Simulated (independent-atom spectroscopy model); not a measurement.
**Photoelectron survey of RbDyO₂**

Material: RbDyO₂, density 6.855 g/cm³ (from a cell in the Crystallography Open Database). Simulated without chemical shifts from Dirac-Slater cross sections, dipole angular factors and TPP-2M paths; analyser transmission is flat. The TPP-2M gap parameter is set to 0, which shortens the paths if the solid is an insulator. Listed are full shells bound by more than 14 eV, with kinetic energy above 150 eV and area above 1 % of the strongest (a doublet is listed only if both partners pass the cuts on binding and kinetic energy, and then whole if its stronger partner passes 1 %); Auger lines and the 2s levels of N, O and F are left out, and shallow levels are bands in real solids.

Conditions: photon energy 1486.7 eV, 90° between source and analyser.

| binding energy (eV) | assignment | relative intensity |
| --- | --- | --- |
| 15.3 | Rb 4p3/2 | 3.8 |
| 16.3 | Rb 4p1/2 | 2.0 |
| 26.3 | Dy 5p | 7.7 |
| 30.5 | Rb 4s | 2.5 |
| 49.9 | Dy 5s | 2.8 |
| 112.0 | Rb 3d5/2 | 20.1 |
| 113.0 | Rb 3d3/2 | 13.9 |
| 153.6 | Dy 4d | 93.3 |
| 239.1 | Rb 3p3/2 | 33.1 |
| 248.7 | Rb 3p1/2 | 16.9 |
| 293.2 | Dy 4p3/2 | 33.0 |
| 326.7 | Rb 3s | 14.9 |
| 333.5 | Dy 4p1/2 | 14.7 |
| 414.2 | Dy 4s | 12.5 |
| 532.0 | O 1s | 41.7 |
| 1292.0 | Dy 3d5/2 | 100.0 |
| 1333.0 | Dy 3d3/2 | 60.7 |

Q: How do the shares of the listed intensity compare with the atomic fractions?

A: Dy: 68.6 % of the intensity, 25.0 % of the atoms; Rb: 22.6 % of the intensity, 25.0 % of the atoms; O: 8.8 % of the intensity, 50.0 % of the atoms. Subshell cross sections and mean free paths differ from peak to peak.
